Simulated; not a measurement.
MnPt3:

```
Pt Mn
1.0
     3.90000    0.00000    0.00000
     0.00000    3.90000    0.00000
     0.00000    0.00000    3.90000
Pt Mn
3 1
Direct
  0.50000 0.50000 0.00000
  0.50000 0.00000 0.50000
  0.00000 0.50000 0.50000
  0.00000 0.00000 0.00000
```

Program: an electronic-structure code. Alike in all runs: potentials or basis built-in PAW; cell as given; smearing fermi-dirac 0.05 eV. Hardware: 2 threads of Intel(R) Xeon(R) Processor @ 2.50GHz (Skylake/Cascade Lake), on a shared host.

Order these runs on this cell by their wall time, lowest first.
A. task projected density of states; level r2SCAN; spin collinear, ferromagnetic start; k mesh 4 × 4 × 4; cutoff (eV) 500; mesh quality coarse
B. task projected density of states; level LDA; spin collinear, ferromagnetic start; k mesh 4 × 4 × 4; cutoff (eV) 420; mesh quality coarse
C. task single point; level PBEsol; spin off; k mesh 7 × 7 × 7; cutoff (eV) 420; mesh quality not flagged
D. task projected density of states; level r2SCAN0; spin collinear, ferromagnetic start; k mesh 4 × 4 × 4; cutoff (eV) 500; mesh quality coarse

C (2.8 s), B (10 s), A (21 s), D (170 s).

Caveats: some runs use coarse meshes; the magnetic or orbital state may not be the lowest (some runs).
